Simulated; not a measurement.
AlGaN2: energy along a strain

AlGaN2, P3m1, a = 3.119 Å, c = 5.052 Å. The structure is a Materials Project entry; whether it is the stable form wasn't checked. The program: LDA, PAW, 420 eV, Γ-centred 12×12×6 mesh on 4 atoms, Gaussian smearing 0.05 eV; no spin polarisation. Cell vectors (Å): 3.119 0.000 0.000; -1.560 2.701 0.000; 0.000 0.000 5.052. The cell is strained by x per cent times the pattern (0 0 0 0 1 0) in the order xx yy zz yz xz xy (engineering shears), with fractional coordinates held. y is the free energy over the start, V0 = 10.644 Å³/atom. Symmetry makes y even in x.

```tsv
x (%)	y (meV/atom)
-4.00	6.36
-2.00	1.58
0.00	0.00
1.00	0.38
2.50	2.47
3.00	?
3.50	4.86
```

Fit y = c2 x² + c4 x⁴ to the other rows, get the stiffness along the pattern, and predict the missing energy.

Least squares on the rows shown. y = 0.3935 x² + 0.0002544 x⁴. The clamped-ion stiffness p·C·p = 2 × 3.935 eV × 160.2 / 10.644 Å³ = 118 GPa, which is C55 in these axes. At x = 3.00 the fit asked for gives 3.56 meV/atom. The run gave 3.57 meV/atom, so the fit is 0.01 meV/atom too low, within twice the rms miss on the fitted rows (0.006 meV/atom).

Time and hardware: 7 of the runs behind this (LDA single point; inputs of 4 atoms) took 6.2 s to 2 min of wall time each (median 80 s), on 1 to 2 threads of AMD EPYC (Zen 3) or Intel Xeon at 2.5 GHz (Skylake/Cascade Lake). The hosts were shared, and the program was a development build.
